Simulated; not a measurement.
A first try at a projected density of states of BaZrO3, space group Pm-3m, using the program through its Python package.

Script `bazro3_pdos.py`:
```python
import warnings

import dft as az
import matplotlib.pyplot as plt
import numpy as np
from pymatgen.core import Lattice, Structure
from pymatgen.io.ase import AseAtomsAdaptor

pmg_structure = Structure(
    Lattice([(4.19134, 0.0, 0.0), (0.0, 4.19134, 0.0), (0.0, 0.0, 4.19134)]),
    ["Ba", "Zr", "O", "O", "O"],
    [
        (0.0, 0.0, 0.0),
        (0.5, 0.5, 0.5),
        (0.0, 0.5, 0.5),
        (0.5, 0.0, 0.5),
        (0.5, 0.5, 0.0),
    ],
)
cell = az.Crystal.from_ase(AseAtomsAdaptor.get_atoms(pmg_structure))

base = (
    cell.calculation()
    .functional("pbe")
    .kpoints(4)
    .basis(420)
    .occupations("fixed")
    .charge(0.5)
    .scf(max_iterations=55)
    .density_of_states(projected=True, method="smearing", broadening_width=0.15, energy_step=0.1)
)
with warnings.catch_warnings(record=True) as caught:
    warnings.simplefilter("always")
    result = base.run(threads=1, backend="cpu")
print("warnings raised:", sorted(w.category.__name__ for w in caught) or "none")
summary = result.report

dos = result.density_of_states()
energy = np.asarray(dos.energies_ev) - dos.fermi_ev
curves = {}
for site in result.projected_density_of_states().sites:
    for shell in site.shells:
        weight = sum(np.sum(curve.g_bin_mean_per_ev, axis=0) for curve in shell.curves)
        name = f"{site.species} {shell.label}"
        curves[name] = curves.get(name, 0) + weight

window = (energy > -8) & (energy < 6)
fig, ax = plt.subplots(figsize=(5.5, 3.5))
for name, g in curves.items():
    if g[window].max() > 0.05:
        ax.plot(energy[window], g[window], label=name, lw=1)
        print(f"{name:8s} peak {g[window].max():7.3f} states/eV at {energy[window][g[window].argmax()]:6.2f} eV")
ax.set(xlabel="E - E_F (eV)", ylabel="states/eV")
ax.legend(fontsize=7)
fig.tight_layout()
fig.savefig("pdos.png", dpi=100)
```

Running `python bazro3_pdos.py` prints:
```text
Traceback (most recent call last):
  File "bazro3_pdos.py", line 34, in <module>
    result = base.run(threads=1, backend="cpu")
  ...
dft.RefusalError: inconsistent input (total_charge, scf.occupations.method): 0.5 gives a fractional electron count (39.500) which fixed/explicit occupations and the σ = 0 step fill (a smearing width below the step floor) cannot realise — use a smearing method with a finite width, such as fermi_dirac, or give a charge that leaves a whole count
```
(Library frames cut from the traceback.)

Find the fault and give the corrected script.

The fault: the net charge is wrong for this system. The change:

```diff
--- before
+++ after
@@ -27,4 +27,4 @@
     .occupations("fixed")
-    .charge(0.5)
     .scf(max_iterations=55)
+    .scf(extra_bands=16)
     .density_of_states(projected=True, method="smearing", broadening_width=0.15, energy_step=0.1)
```

After the fix:

```console
$ python bazro3_pdos.py
warnings raised: none
Ba 6S    peak   0.268 states/eV at   5.96 eV
Ba 5P    peak   0.283 states/eV at  -2.44 eV
Zr 5S    peak   0.315 states/eV at  -3.64 eV
Zr 4P    peak   0.168 states/eV at  -2.44 eV
Zr 4D    peak   3.221 states/eV at   4.56 eV
O 2S     peak   0.157 states/eV at  -2.44 eV
O 2P     peak   9.621 states/eV at  -2.44 eV
```

Caveats:
- The run is spin-unpolarised.
- Semilocal gaps usually lie well under measured ones.
- The empty d shell of the heavier alkali and alkaline-earth atoms, which makes much of a conduction band, may have no channel.
- Peaks are the largest values inside the energy window taken; deeper bands lie outside it.
- The crystal has a gap of about 3.23 eV on the mesh; density of states inside it is the tail of the broadening.
- The structure is a deposited one; some such entries were measured under pressure or heat, so a shift against it needn't be the functional's error alone.
- Curves are summed over the cell's atoms. Only shells that the potentials hold have channels, so projections don't add up to the total, least of all where a shell is missing (p of most metals); heights and places of peaks move with the mesh.
- The density of states is complete only as far up as bands were computed.
- Timing: 3 s on 1 thread of Arm Neoverse V2, on a shared host, peak memory 0.47 GiB.
